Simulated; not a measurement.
Space group Pmma (No. 51). a = 4.433 Å, b = 2.758 Å, c = 4.819 Å, α = 90.00°, β = 90.00°, γ = 90.00°
```
atom site symmetry x y z
  Mo    2e mm2  0.2500  0.0000  0.1705
  Ir    2f mm2  0.2500  0.5000  0.6755
```

Equation of state of this MoIr structure (not necessarily the ground state), with shape and atoms relaxed at each volume where symmetry leaves them free. It has no gap at any of these volumes. Theory: DFT r2SCAN, scalar-relativistic, plane waves, PAW.

Plane waves to 500 eV, a k mesh through Γ of 10×16×10 on the computed 4-atom cell and Gaussian smearing (0.10 eV); no spin polarisation.

```tsv
V (Å³/atom)	E − E(largest V) (meV/atom)	P (GPa)
13.843	12.16	23.58
14.285	-34.70	10.80
14.726	-49.11	-0.01
15.168	-36.11	-9.13
15.610	0.00	-16.80
```

Task: Fit a third-order Birch–Murnaghan equation to E(V).

Result: V0 = 14.73 Å³/atom, B0 = 330 GPa, B0' = 4.6.

Spin-orbit coupling is left out, which matters for the bands of heavy elements.

Wall times with 4 atoms in the input, where recorded: r2SCAN fixed-volume relaxation (4 runs), 2.7 to 3.3 min each; r2SCAN cell relaxation, 6 min. They ran on one thread (processor not recorded). Each time covers all that its run computed. The program was a development build.
